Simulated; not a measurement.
# Polymorphs of Fe3B

Theory: DFT PBE, scalar-relativistic, plane waves, PAW. Settings: cutoff 420 eV, Γ-centred meshes spaced at most about 0.3 Å⁻¹, and about 0.25 Å⁻¹ or finer for metals (2π included), Gaussian smearing. Spin is collinear.

Energies over the elements count from the elements' standard structures at the same level, with no fitted energy shifts.

Temperature and zero-point effects are left out. Only the structures computed here compete, so a lower one can exist. The k mesh leaves some 4 meV/atom of noise in the energy of each metallic cell. The magnetic state reached may not be the lowest.

Invented guesses and database cells were relaxed alike, and ends that match in structure, energy and magnetic state were merged. ΔE counts from the first row. Coordination counts Fe atoms around B (those within 1.25 times the shortest such distance or 1.15 times the sum of covalent radii, 1.27 where that leaves under three; a plus sign parts nearer from farther groups). The ends were matched against large subsets of the Crystallography Open Database and the Materials Project, so a missing match doesn't prove that a structure is unreported.

```csv
#,reached from,type and space group,atoms,Å³/atom,coordination,ΔE (meV/atom),gap on mesh (eV),moments,in databases
1,a Materials Project cell,Pnma (No. 62),16,9.8,B 8+1,0,0.00,"parallel, 2.0 μB, with smaller opposite ones on B",Materials Project
2,NbIr3 type (Pm-3m),"Cu3Au (L1_2), Pm-3m (No. 221)",4,10.0,B 12,317,0.00,"parallel, 2.2 μB, with smaller opposite ones on B",no match
3,BiF3 (D0_3) type (Fm-3m),"BiF3 (D0_3), Fm-3m (No. 225)",4,9.4,B 8+6,325,0.00,"parallel, 1.0 μB",no match
4,A15 type (Pm-3n),"A15, Pm-3n (No. 223)",8,9.8,B 12,358,0.00,"parallel, 1.8 μB, with smaller opposite ones on B",no match
```

The lowest: Space group Pnma (No. 62), orthorhombic, a = 5.403 Å, b = 6.647 Å, c = 4.370 Å. Around B lie 6 Fe at 2.07–2.13 Å, 2 Fe at 2.27 Å and 1 Fe at 2.48 Å; around Fe on a site of symmetry m lie 2 B at 2.13 Å, 1 B at 2.48 Å, 8 Fe at 2.50–2.62 Å and 4 Fe at 2.79–2.94 Å; around Fe on a site of symmetry 1 lie 2 B at 2.07–2.09 Å, 1 B at 2.27 Å, 8 Fe at 2.41–2.62 Å and 3 Fe at 2.79–2.84 Å. Its energy over the elements is −0.22 eV/atom. Whether it is stable depends on the other phases of the system, which aren't compared here. Materials Project cells can be hypothetical, and an observed structure of this formula, if there is one, may be missing.

```cif
data_structure
_symmetry_space_group_name_H-M 'P 1'
_symmetry_Int_Tables_number 1
_cell_length_a 5.4025
_cell_length_b 6.6466
_cell_length_c 4.3696
_cell_angle_alpha 90.000
_cell_angle_beta 90.000
_cell_angle_gamma 90.000
_cell_volume 156.91
loop_
_atom_site_label
_atom_site_type_symbol
_atom_site_fract_x
_atom_site_fract_y
_atom_site_fract_z
_atom_site_occupancy
B1 B 0.38190 0.75000 0.57452 1
B2 B 0.88190 0.75000 0.92548 1
B3 B 0.11810 0.25000 0.07452 1
B4 B 0.61810 0.25000 0.42547 1
Fe1 Fe 0.98118 0.25000 0.61654 1
Fe2 Fe 0.67477 0.55545 0.64925 1
Fe3 Fe 0.67477 0.94455 0.64925 1
Fe4 Fe 0.17477 0.55545 0.85075 1
Fe5 Fe 0.17477 0.94455 0.85075 1
Fe6 Fe 0.48118 0.25000 0.88346 1
Fe7 Fe 0.51882 0.75000 0.11654 1
Fe8 Fe 0.82523 0.05545 0.14925 1
Fe9 Fe 0.82523 0.44455 0.14925 1
Fe10 Fe 0.32523 0.05545 0.35075 1
Fe11 Fe 0.32523 0.44455 0.35075 1
Fe12 Fe 0.01881 0.75000 0.38346 1
```

The second: Space group Pm-3m (No. 221), cubic, a = 3.416 Å. Fe has 4 B at 2.42 Å and 8 Fe at 2.42 Å; B has 12 Fe at 2.42 Å. Counting Fe atoms around B, the first has B 8+1 and the second has B 12. Cells relaxed within their symmetry can be saddle points. Some structure types and database cells were kept out of the candidates from the start, so a known form may be missing.
